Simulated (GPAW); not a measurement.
CuCl2:

```
Cu Cl
1.0
     4.52065    0.00000    0.00000
     0.00000    4.52065    0.00000
     0.00000    0.00000    4.31771
Cu Cl
1 2
Direct
  0.00000 0.00000 0.00000
  0.00000 0.50000 0.00000
  0.50000 0.00000 0.00000
```

Measurements of this composition are mostly on another form, of space group No. 12.

* Program: GPAW 26.7.0
* Task: relaxation of cell and atoms
* Functional: PBEsol
* Dispersion: D3(BJ)+ATM
* Potentials or basis: PAW data sets generated in the run's folder for this functional
* Cutoff: 600 eV
* Basis: pw
* k mesh: 5 × 5 × 5
* Occupations: fermi-dirac, width 0.05 eV
* Spin: no spin polarisation

At the start: pressure -2.1 GPa; volume 29.41 Å³/atom.

Task: How do energy, volume and symmetry change on relaxing?

Result: Over 11 steps the energy falls by 24.8 meV/atom and the volume is 23.94 Å³/atom (-18.6 %); space group P4/mmm (No. 123, to 0.05 Å).

Step by step:
| step | energy change (eV) | largest force (eV/Å) | pressure (GPa) | volume (Å³) |
| --- | --- | --- | --- | --- |
| 1 | 0.0000 | 0.0000 | -2.14 | 88.24 |
| 2 | -0.0071 | 0.0000 | -1.90 | 87.75 |
| 3 | -0.0278 | 0.0000 | -0.06 | 84.39 |
| 4 | -0.0284 | 0.0000 | -0.21 | 84.55 |
| 5 | -0.0297 | 0.0000 | -0.43 | 84.61 |
| 6 | -0.0334 | 0.0000 | -0.82 | 84.15 |
| 7 | -0.0413 | 0.0000 | -1.39 | 82.17 |
| 8 | -0.0527 | 0.0000 | -1.94 | 77.54 |
| 9 | -0.0606 | 0.0000 | -1.63 | 73.28 |
| 10 | -0.0720 | 0.0000 | -0.57 | 71.86 |
| 11 | -0.0743 | 0.0000 | 0.03 | 71.81 |

Final structure:
```yaml
crystal:
  lattice:
    - [4.44039, 0.00000, 0.00000]
    - [0.00000, 4.44039, 0.00000]
    - [0.00000, 0.00000, 3.64196]
  atoms:
    - { symbol: Cu, position: [0.00000, 0.00000, 0.00000] }
    - { symbol: Cl, position: [0.00000, 0.50000, 0.00000] }
    - { symbol: Cl, position: [0.50000, 0.00000, 0.00000] }
```

Caveat: with this Cu data set, volumes or pressures lay over 1.5 % or 2 GPa off other programs in two to four cells of ten; the real-space grid changes only in steps as the cell moves; the volume moved by over 15 % at a fixed basis, so the end points are rough; an odd number of electrons without spin polarisation forces a metal; a magnetic or distorted state may lie lower; the run has no spin polarisation.

Cost: the GPAW run behind this (3 atoms in its input) needed 4.5 min of wall time on one thread of Arm Neoverse V1. The host was shared with other jobs, which can slow a run.
